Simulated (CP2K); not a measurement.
MnI2:

```
I Mn
1.0
     4.16000    0.00000    0.00000
    -2.08000    3.60267    0.00000
     0.00000    0.00000    6.82000
I Mn
2 1
Direct
  0.66667 0.33333 0.75000
  0.33333 0.66667 0.25000
  0.00000 0.00000 0.00000
```

Base run:

| Item | Value |
| --- | --- |
| Program | CP2K 2026.2 |
| Functional | r2SCAN |
| Potentials or basis | POTENTIAL_UZH I GTH-SCAN-q7, Mn GTH-SCAN-q15; TZVP-MOLOPT-SCAN-GTH, TZVP-MOLOPT-SR-GTH basis |
| Density cutoff | 10204 eV |
| k mesh | 7 × 7 × 4 |
| Occupations | fermi-dirac, width 0.0259 eV |
| Spin | collinear spin, ferromagnetic start |
| Starting moments | [0.0, 0.0, 4.0] μB |

Its results: band gap on the k mesh 2.57 eV, indirect (least direct gap 2.72 eV); pressure -0.3 GPa; net moment 5.00 μB per cell; site moments I +0.07; Mn +4.86 μB; largest force 0.274 eV/Å.

Task: The run is repeated on the same cell with these changes: functional from r2SCAN to TASK; occupations from fermi-dirac, width 0.0259 eV to fermi-dirac, width 0.05 eV. What comes out?

Result: Band gap on the k mesh 3.54 eV, indirect (least direct gap 3.69 eV); pressure 5.2 GPa; net moment 5.00 μB per cell; site moments I -0.01; Mn +5.02 μB; largest force 0.118 eV/Å.

Caveats: spin-orbit coupling is left out, which moves the levels of the heavy elements; the cell's inner coordinates are idealised or old, which leaves forces on the atoms; the basis of atomic orbitals isn't converged, which shifts pressures, moduli and gaps; the potentials were made for another functional, which shifts forces and pressure (some runs).

Not every run made on this cell is shown here.

Wall times with 3 atoms in the input: TASK band structure, 88 s on one thread of Arm Neoverse V2; r2SCAN band structure, 1.8 min on one thread of AMD EPYC 7R43 (Zen 3). Launch command: `OMP_NUM_THREADS=1 cp2k.psmp -i mni2_bands.inp -o mni2_bands.out`. This isn't a like-for-like benchmark. The hosts were shared with other jobs.
